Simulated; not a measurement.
# NaBi (P4/mmm): further runs

Runs on NaBi. Level: PBE. Tasks: single point.

Program: an electronic-structure code. These are calculated values, not measurements. Logs are shortened: lines on timing, memory, paths and dates and some standing lists are left out, and cuts for length are marked.

### 1 The structure

Symmetry: P4/mmm, No. 123, tetragonal system. The conventional cell has a = 3.405 Å, b = 3.405 Å, c = 4.867 Å, α = 90.00°, β = 90.00°, γ = 90.00°. Bi (site symmetry 4/mmm) has 4 Bi at 3.41 Å and 8 Na at 3.42 Å as nearest neighbours. Na (site symmetry 4/mmm) has 4 Na at 3.41 Å and 8 Bi at 3.42 Å as nearest neighbours.

The cell is a database's computed one.

### 2 Single point, PBE

input.yaml

```yaml
crystal:
  lattice:
    - [3.40520362, 0.0, 0.0]
    - [0.0, 3.40520362, 0.0]
    - [0.0, 0.0, 4.86713862]
  atoms:
    - { symbol: Bi, position: [0.0, 0.0, 0.0] }
    - { symbol: Na, position: [0.5, 0.5, 0.5] }
hamiltonian:
  xc: pbe
  pseudopotentials: { kind: paw }
kpoints:
  mp_grid: { grid: [8, 8, 6] }
scf:
  occupations: { method: gaussian, width: 0.016 }
output:
  forces: true
  stress: true
  eigenvalues: true
```

Potentials or basis: built-in PAW.

Launch:

```
$ dft run input.yaml --threads 2 --pin off --max-ram 5632MiB --backend cpu --events-out ev --progress --plain --runs-dir out
```

Log:

```text
Warning: RAYON_NUM_THREADS=2 ignored (pool sized by the plan → 2); use --threads N
Engine: dft, x86_64-unknown-linux-gnu
Pseudopotentials: kind: paw
Pseudopotential: Bi, paw, valence charge 15, recommended cutoff 420 eV (normal), Bi.paw
Pseudopotential: Na, paw, valence charge 9, recommended cutoff 420 eV (normal), Na.paw
Functional definition: PBE
  parameter kappa = 0.804
  parameter beta = 0.06672455060314922
  exchange = pbe_x(kappa = kappa, mu = beta*pi^2/3)
  correlation = pbe_c(beta = beta)
Crystal: 2 atoms, lattice volume = 56.436 Å³
Basis set: ecut = 420 eV, 1093 PW (Γ), exchange–correlation on 48×48×72 points (8 copies of the dense FFT grid, shifted against one another)
Bands: 16, of which v1, the nominal top of the filled ones, is band 12 counted from 1 (11 counted from 0)
Symmetry: 16 space group operations
Space group: P4/mmm (ITA 123), of the structure as read, at distance tolerance 3.8e-5 Å
k-points: 60 of 384
Non-local potential: Bi, projectors of the file, l = 0: 2, l = 1: 2, l = 2: 2, l = 3: 2
Non-local potential: Na, projectors of the file, l = 0: 3, l = 1: 2, l = 2: 1
PAW form: soft (Blöchl's): semilocal exchange-correlation on the pseudo side does not see the compensation charge
PAW one-centre angular grid: Bi, 590 points (default); XC on 64 Gauss nodes
PAW one-centre angular grid: Na, 110 points (default); XC on 64 Gauss nodes
Initial density: superposition of atomic densities (neutral atoms: chi_scale 0, normalization atom), corrected by the library's trained network
Initial wavefunctions: pseudopotential atomic-orbital guess
Functional: x = pbe(κ = 0.804, μ = 0.2195149727645171), c = pbe(β = 0.06672455060314922)
SCF iter   1: F=—  HF=-13883.597296 eV  |F-HF|=—  |Δ(HF+E_count)|=         —  Δρ=3.42e-3  dr2=1.56e-2  ethr=1.77e-3  ⟨swp⟩=6.0  Hψ=4594  notcnv=0
preconditioner: auto → none  [insulator: Δε(μ)=0.036 eV  Ē_g=9.292 eV  σ=0.016 eV  W_gap=0.80  n_scr=14 (ndim 8)  ℏωp=12.1 eV  f_vac=0.000  D(μ)=2.06/eV (n_scr^D=14)  ε∞_Penn≈2.7]
SCF iter   2: F=—  HF=-13883.591268 eV  |F-HF|=—  |Δ(HF+E_count)|=   6.03e-3  Δρ=8.67e-4  dr2=7.61e-4  ethr=6.51e-5  ⟨swp⟩=2.5  Hψ=1793  notcnv=0  defer=13
SCF iter   3: F=—  HF=-13883.591149 eV  |F-HF|=—  |Δ(HF+E_count)|=   1.19e-4  Δρ=2.95e-4  dr2=5.78e-5  ethr=3.17e-6  ⟨swp⟩=2.0  Hψ=1650  notcnv=0  defer=13
SCF iter   4: F=—  HF=-13883.591115 eV  |F-HF|=—  |Δ(HF+E_count)|=   3.39e-5  Δρ=9.33e-5  dr2=4.89e-6  ethr=2.41e-7  ⟨swp⟩=2.7  Hψ=1380  notcnv=0  defer=13
SCF iter   5: F=—  HF=-13883.591120 eV  |F-HF|=—  |Δ(HF+E_count)|=   4.49e-6  Δρ=1.58e-5  dr2=1.22e-7  ethr=2.04e-8  ⟨swp⟩=2.0  Hψ=1124  notcnv=0  defer=13
SCF iter   6: F=-13883.591120 eV  HF=-13883.591120 eV  |F-HF|=2.42e-9  |Δ(HF+E_count)|=   8.61e-8  Δρ=3.37e-6  dr2=3.89e-9  ethr=4.17e-10  ⟨swp⟩=6.5  Hψ=4189  notcnv=0
SCF 1 converged in 6 iterations: F = -13883.591120 eV  dr2 = 3.89e-9
SCF converged after 6 iterations
Free energy (F): -13883.591120 eV
Harris-Foulkes:  -13883.591120 eV  (|F-HF|=2.42e-9)
Internal energy: -13883.590748 eV  (E = F + TS)
E sigma→0 (E₀):  -13883.590934 eV
Entropy (-TS):   -0.000372 eV (-0.186 meV/atom)
Fermi energy:    7.692744 eV
--- Per-component energies (eV) ---
  E_band       = -319.597631
  E_kinetic    = 423.769528
  E_local      = -2778.171760  (includes V_loc(G=0)·N_el)
  E_nonlocal   = 674.035759
  E_hartree    = 940.584506
  E_xc         = -190.248370
  E_vxc        = -194.429425  (∫ρ·V_xc dr)
  E_paw        = -10926.465180  (= ΣΔE_a)
  E_vpaw       = -325.969209  (= ΣTr[D̂ρ^β])
  E_aug_tail   = -0.000480  (compensation charges beyond the density's cutoff)
  E_ewald      = -2027.094751
  E_smearing   = -0.000372  (= −TS)
  E_closure    = 0.000000  (closes the sum)
  Σ components = -13883.591120   (vs F -13883.591120, Δ=0.00e0)
--- Forces (eV/Å), atoms counted from 1 ---
  atom   1  Bi    -0.00000000     0.00000000     0.00000000
  atom   2  Na     0.00000000    -0.00000000    -0.00000000
  max |Σ_I F_I| component: 7.96e-29 eV/Å
--- Stress (GPa, compression-positive) ---
        0.941945       0.000000       0.000000
        0.000000       0.941945       0.000000
        0.000000       0.000000       0.618897
  P = ⅓ Tr σ = 0.8343 GPa (8.343 kbar)
--- Band table (eV; the first three rows and the last of 60) ---
  k-point 0: bands = ["-44.7954", "-16.7091", "-16.7014", "-16.7014", "-14.9227", "-14.7230", "-14.7223", "-14.6710", "-14.6710", "-4.1520", "5.7625", "8.2122", "10.7217", "10.7217", "13.9978", "14.5269"]
  k-point 1: bands = ["-44.7954", "-16.7098", "-16.7015", "-16.7015", "-14.9227", "-14.7223", "-14.7220", "-14.6709", "-14.6709", "-4.1076", "4.9062", "9.5318", "10.7632", "10.7632", "14.0988", "14.6699"]
  k-point 2: bands = ["-44.7954", "-16.7112", "-16.7018", "-16.7018", "-14.9227", "-14.7223", "-14.7201", "-14.6707", "-14.6707", "-4.0146", "3.9233", "10.8500", "10.8500", "11.8886", "14.3240", "15.0980"]
  k-point 59: bands = ["-44.7909", "-16.7460", "-16.7460", "-16.7004", "-14.8404", "-14.7249", "-14.7249", "-14.6345", "-14.6118", "-0.9531", "5.4324", "5.4324", "7.5623", "10.8141", "11.3154", "11.3154"]
```

It took 2.8 s on 2 threads of Intel Xeon at 2.50GHz (Skylake/Cascade Lake), shared host; peak memory 0.37 GiB.

Results:

```
Free energy            : -13883.5911 eV
Pressure               : 0.8 GPa
Band gap on the k mesh : none (metal or under the smearing width)
```

Stress tensor (GPa, compression positive):
```
0.94 0.00 0.00
0.00 0.94 0.00
0.00 0.00 0.62
```

Levels at points of the mesh, in eV from the Fermi level:
| k point | band 8 | band 9 | band 10 | band 11 | band 12 | band 13 | band 14 | band 15 | band 16 |
| --- | --- | --- | --- | --- | --- | --- | --- | --- | --- |
| (0.00, 0.00, 0.00) | -22.36 | -22.36 | -11.84 | -1.93 | 0.52 | 3.03 | 3.03 | 6.31 | 6.83 |
| (0.00, 0.00, -0.50) | -22.36 | -22.36 | -11.66 | -4.14 | 3.20 | 3.20 | 6.25 | 6.51 | 7.99 |
| (0.00, -0.50, 0.00) | -22.36 | -22.32 | -10.27 | -4.24 | -0.24 | 3.10 | 4.63 | 4.64 | 4.70 |
| (0.00, -0.50, -0.50) | -22.36 | -22.31 | -10.16 | -3.87 | -2.01 | 1.40 | 4.88 | 8.53 | 9.35 |
| (-0.50, -0.50, 0.00) | -22.33 | -22.31 | -8.77 | -2.48 | -2.48 | 1.61 | 2.49 | 5.73 | 6.42 |
| (-0.50, -0.50, -0.50) | -22.33 | -22.30 | -8.65 | -2.26 | -2.26 | -0.13 | 3.12 | 3.62 | 3.62 |

Caveat: spin-orbit coupling is left out, which moves the levels of the heavy elements.

### 3 Single point, PBE

input.yaml, as its differences from that of step 2:

```diff
@@ -14,3 +14,3 @@
 scf:
-  occupations: { method: gaussian, width: 0.016 }
+  occupations: { method: gaussian, width: 0.017 }
 output:
```

Potentials or basis: built-in PAW.

Launch:

```
$ dft run input.yaml --threads 2 --pin off --max-ram 5632MiB --backend cpu --events-out ev --progress --plain --runs-dir out
```

Log:

```text
Warning: RAYON_NUM_THREADS=2 ignored (pool sized by the plan → 2); use --threads N
[... 9 set-up lines as earlier in the session ...]
Crystal: 2 atoms, lattice volume = 56.436 Å³
Basis set: ecut = 420 eV, 1093 PW (Γ), exchange–correlation on 48×48×72 points (8 copies of the dense FFT grid, shifted against one another)
Bands: 16, of which v1, the nominal top of the filled ones, is band 12 counted from 1 (11 counted from 0)
[... 2 set-up lines as earlier in the session ...]
k-points: 60 of 384
[... 8 set-up lines as earlier in the session ...]
SCF iter   1: F=—  HF=-13883.597312 eV  |F-HF|=—  |Δ(HF+E_count)|=         —  Δρ=3.42e-3  dr2=1.56e-2  ethr=1.77e-3  ⟨swp⟩=6.0  Hψ=4594  notcnv=0
preconditioner: auto → none  [insulator: Δε(μ)=0.036 eV  Ē_g=9.292 eV  σ=0.017 eV  W_gap=0.79  n_scr=14 (ndim 8)  ℏωp=12.1 eV  f_vac=0.000  D(μ)=1.98/eV (n_scr^D=14)  ε∞_Penn≈2.7]
SCF iter   2: F=—  HF=-13883.591292 eV  |F-HF|=—  |Δ(HF+E_count)|=   6.02e-3  Δρ=8.68e-4  dr2=7.64e-4  ethr=6.50e-5  ⟨swp⟩=2.5  Hψ=1793  notcnv=0  defer=13
SCF iter   3: F=—  HF=-13883.591175 eV  |F-HF|=—  |Δ(HF+E_count)|=   1.18e-4  Δρ=2.95e-4  dr2=5.77e-5  ethr=3.18e-6  ⟨swp⟩=2.0  Hψ=1648  notcnv=0  defer=13
SCF iter   4: F=—  HF=-13883.591139 eV  |F-HF|=—  |Δ(HF+E_count)|=   3.61e-5  Δρ=9.33e-5  dr2=4.89e-6  ethr=2.40e-7  ⟨swp⟩=2.6  Hψ=1375  notcnv=0  defer=13
SCF iter   5: F=—  HF=-13883.591143 eV  |F-HF|=—  |Δ(HF+E_count)|=   4.49e-6  Δρ=1.58e-5  dr2=1.22e-7  ethr=2.04e-8  ⟨swp⟩=2.0  Hψ=1124  notcnv=0  defer=13
SCF iter   6: F=-13883.591143 eV  HF=-13883.591143 eV  |F-HF|=2.40e-9  |Δ(HF+E_count)|=   8.63e-8  Δρ=3.37e-6  dr2=3.89e-9  ethr=4.17e-10  ⟨swp⟩=6.5  Hψ=4185  notcnv=0
SCF 1 converged in 6 iterations: F = -13883.591143 eV  dr2 = 3.89e-9
SCF converged after 6 iterations
Free energy (F): -13883.591143 eV
Harris-Foulkes:  -13883.591143 eV  (|F-HF|=2.40e-9)
Internal energy: -13883.590748 eV  (E = F + TS)
E sigma→0 (E₀):  -13883.590946 eV
Entropy (-TS):   -0.000395 eV (-0.197 meV/atom)
Fermi energy:    7.692857 eV
--- Per-component energies (eV) ---
  E_band       = -319.597629
  E_kinetic    = 423.769526
  E_local      = -2778.171774  (includes V_loc(G=0)·N_el)
  E_nonlocal   = 674.035765
  E_hartree    = 940.584515
  E_xc         = -190.248371
  E_vxc        = -194.429426  (∫ρ·V_xc dr)
  E_paw        = -10926.465180  (= ΣΔE_a)
  E_vpaw       = -325.969209  (= ΣTr[D̂ρ^β])
  E_aug_tail   = -0.000480  (compensation charges beyond the density's cutoff)
  E_ewald      = -2027.094751
  E_smearing   = -0.000395  (= −TS)
  E_closure    = 0.000000  (closes the sum)
  Σ components = -13883.591143   (vs F -13883.591143, Δ=0.00e0)
--- Forces (eV/Å), atoms counted from 1 ---
  atom   1  Bi    -0.00000000     0.00000000     0.00000000
  atom   2  Na     0.00000000    -0.00000000    -0.00000000
  max |Σ_I F_I| component: 5.45e-29 eV/Å
--- Stress (GPa, compression-positive) ---
        0.941974       0.000000       0.000000
        0.000000       0.941974       0.000000
        0.000000       0.000000       0.618854
  P = ⅓ Tr σ = 0.8343 GPa (8.343 kbar)
--- Band table (eV; the first three rows and the last of 60) ---
  k-point 0: bands = ["-44.7954", "-16.7091", "-16.7014", "-16.7014", "-14.9227", "-14.7230", "-14.7223", "-14.6710", "-14.6710", "-4.1520", "5.7625", "8.2122", "10.7217", "10.7217", "13.9978", "14.5269"]
  k-point 1: bands = ["-44.7954", "-16.7098", "-16.7015", "-16.7015", "-14.9227", "-14.7223", "-14.7220", "-14.6709", "-14.6709", "-4.1076", "4.9062", "9.5318", "10.7632", "10.7632", "14.0988", "14.6699"]
  k-point 2: bands = ["-44.7954", "-16.7112", "-16.7018", "-16.7018", "-14.9227", "-14.7223", "-14.7201", "-14.6707", "-14.6707", "-4.0146", "3.9233", "10.8500", "10.8500", "11.8886", "14.3240", "15.0980"]
  k-point 59: bands = ["-44.7909", "-16.7460", "-16.7460", "-16.7004", "-14.8404", "-14.7249", "-14.7249", "-14.6345", "-14.6118", "-0.9531", "5.4324", "5.4324", "7.5623", "10.8141", "11.3154", "11.3154"]
```

It took 2.7 s on 2 threads of Intel Xeon at 2.50GHz (Skylake/Cascade Lake), shared host; peak memory 0.37 GiB.

Results:

| Quantity | Value |
| --- | --- |
| Free energy | -13883.5911 eV |
| Pressure | 0.8 GPa |
| Band gap on the k mesh | none (metal or under the smearing width) |

Caveat: spin-orbit coupling is left out, which moves the levels of the heavy elements.

(Part 1 of 2 ends here.)
